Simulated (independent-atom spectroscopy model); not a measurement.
**Sr₂GaSbO₆: neutron scattering length density**

Material: Sr₂GaSbO₆, density 6.057 g/cm³ (from a DFT-relaxed cell). Calculated from tabulated bound coherent scattering lengths (real part) and cross sections, with absorption scaled as 1/v; nuclear scattering only.

Input settings:

```yaml
task: "neutron"
elements: ["Sr", "Ga", "Sb", "O"]
counts: [2, 1, 1, 6]
density: 6.057   # g/cm^3
wavelength: 2.5   # A
hydrogen: "none present"
```

Wavelength 2.5 Å.

| Item | Value |
| --- | --- |
| Scattering length density | 4.87 × 10⁻⁶ Å⁻² |
| Critical q | 0.0156 Å⁻¹ |
| Absorption coefficient | 0.112 cm⁻¹ |
| Incoherent coefficient | 0.00221 cm⁻¹ |
| N × coherent cross section (no crystal structure) | 0.381 cm⁻¹ |
| 1/e length, absorption and incoherent | 87.5 mm |
| X-ray scattering length density at Cu Kα (rₑNΣf₁, Henke) | 45.4 × 10⁻⁶ Å⁻² |
